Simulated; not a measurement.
## CoO: the effect of target pressure

Crystal: CoO.

```xyz
4
Lattice="3.1976 0.0000 0.0000 -1.5988 2.7692 0.0000 0.0000 0.0000 5.2287" Properties=species:S:1:pos:R:3 pbc="T T T"
Co    0.0000    1.8462    2.6319
Co    0.0000    0.0000    0.0182
O     0.0000    1.8462    4.5571
O     0.0000    0.0000    1.9430
```

Measurements of this composition are mostly on another form, of space group No. 225.

Alike in all runs:

* Program: an electronic-structure code
* Task: relaxation of cell and atoms
* Functional: PBEsol
* Potentials or basis: built-in PAW
* Cutoff: 420 eV (not typed: the program's choice for these potentials)
* k mesh: 10 × 10 × 5
* Occupations: fermi-dirac, width 0.05 eV
* Spin: collinear spin, ferromagnetic start
* Starting moments: [2.0, 2.0, 0.0, 0.0] μB

Each run relaxes the cell or the atoms first.

| target pressure | relaxed volume (Å³/atom) |
| --- | --- |
| 0 GPa | 10.58 |
| 2 GPa | ? |
| 5 GPa | 9.15 |
| 10 GPa | 8.92 |

Task: What does the run with target pressure 2 GPa give?

Result: Relaxed volume 10.42 Å³/atom.

Worked out: The relaxed volume follows no smooth curve through the other rows.

Caveats: the plane-wave basis is chosen anew once the cell has moved, so the energies of steps on either side of that aren't comparable; the PAW data sets come from PBE, with cores solved anew for the run's functional, which leaves a small shift of forces and pressure; the starting moments weren't kept; the volume moved by over 15 % (some runs).

Run times: 4 timed runs behind this (PBEsol cell relaxation; inputs of 4 atoms) needed 6.7 to 15 min of wall time each, on 2 threads of Intel Xeon at 2.5 GHz (Skylake/Cascade Lake). Launch command: `dft run input.yaml --threads 2 --pin off --max-ram 5632MiB --backend cpu --events-out ev --progress --plain --runs-dir out`. The hosts were shared, and the program was a development build.
